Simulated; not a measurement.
# CdTe: a trigonal deformation path

The task here is to estimate one member of a computed series from the others.

The COD entry's cell or inner coordinates are ideal or old and differ from later refinements, so a difference from it is no clean test against experiment.

Computed with an electronic-structure code (DFT PBE, scalar-relativistic, plane waves, PAW, unless a step's input says otherwise).

## The structure to begin with

The structure is cubic, space group F-43m (No. 216). Conventional cell: a = 6.410 Å, b = 6.410 Å, c = 6.410 Å, α = 90.00°, β = 90.00°, γ = 90.00°. Cd (site symmetry -43m) has 4 Te at 2.78 Å in its first shell of neighbours. Te (site symmetry -43m) has 4 Cd at 2.78 Å in its first shell of neighbours.

Structure file:

```xyz
2
Lattice="0.0000 3.2050 3.2050 3.2050 0.0000 3.2050 3.2050 3.2050 0.0000" Properties=species:S:1:pos:R:3 pbc="T T T"
Cd    0.0000    0.0000    0.0000
Te    4.8075    4.8075    4.8075
```

The cell is taken as given, not relaxed at this level.

Set-up of the first run:

At fixed volume and fractional coordinates, lengths along (0.577, 0.577, 0.577) are scaled against those across it; ρ is that ratio over its starting value.

File input.yaml:

```yaml
crystal:
  lattice:
    - [-1.346015655, 2.6920313099, 2.6920313099]
    - [2.6920313099, -1.346015655, 2.6920313099]
    - [2.6920313099, 2.6920313099, -1.346015655]
  atoms:
    - { symbol: Cd, position: [0.0, 0.0, 0.0] }
    - { symbol: Te, position: [0.75, 0.75, 0.75] }
basis:
  ecutwfc: 420
kpoints:
  mp_grid: { grid: [8, 8, 8] }
hamiltonian:
  xc: pbe
scf:
  occupations: { method: gaussian, width: 0.05 }
output:
  forces: true
  stress: true
  eigenvalues: true
```

Launch:

```
> dft run input.yaml --threads 1 --pin off --max-ram 2560MiB --backend cpu --events-out ev --progress --plain --runs-dir out
```

Steps of the session up to this table: ρ = 0.500; ρ = 2.000; ρ = 0.710; Point ρ = 1.410; ρ = 0.600; ρ = 0.850; ρ = 1.200; At ρ = 1.700; ρ = 0.930; Point ρ = 1.080.

One of the session's tables, all rows but one given; the rest of the session is left out.

It belongs to the step «The scan collected». The scan, with free energies counted from the undisturbed cell:

| ρ | ΔE (meV/atom) | pressure (GPa) | gap on the mesh (eV) |
| --- | --- | --- | --- |
| 0.500 | 7008.7 | 74.9 | 0.29 |
| 0.600 | 2993.1 | 37.4 | 0.36 |
| 0.710 | ? | ? | ? |
| 0.850 | 198.1 | 6.8 | 0.95 |
| 0.930 | 35.6 | 4.7 | 0.81 |
| 1.000 | 0.0 | 4.2 | 0.87 |
| 1.080 | 34.0 | 4.7 | 0.76 |
| 1.200 | 171.4 | 6.7 | 0.46 |
| 1.410 | 519.5 | 11.4 | 0.00 |
| 1.700 | 991.0 | 16.1 | 0.00 |
| 2.000 | 1336.9 | 19.5 | 0.00 |

**Question.** Estimate the row for ρ = 0.710.

Worked estimate for «ΔE (meV/atom)». A straight line through the neighbours (0.600, 2993.1) and (0.850, 198.1) gives 2993.1 + (198.1 − 2993.1) × (0.710 − 0.600) / (0.850 − 0.600) = 1763.3; a parabola fitted to 4 rows on both sides gives 851.5.

**Answer.** ΔE (meV/atom): 1091.1; pressure (GPa): 17.3; gap on the mesh (eV): 0.76. In «ΔE (meV/atom)» the line misses by +672.2 and the parabola by -239.6.

Where the gap reads zero, the mesh chosen for the insulator is on the coarse side.

Cost: 10 of the runs behind this (PBE single point; inputs of 2 atoms) took 3.5 to 3.9 s of wall time each (median 3.7 s), on one thread of Intel Xeon 6975P-C (Granite Rapids). The hosts were shared, and the program was a development build.
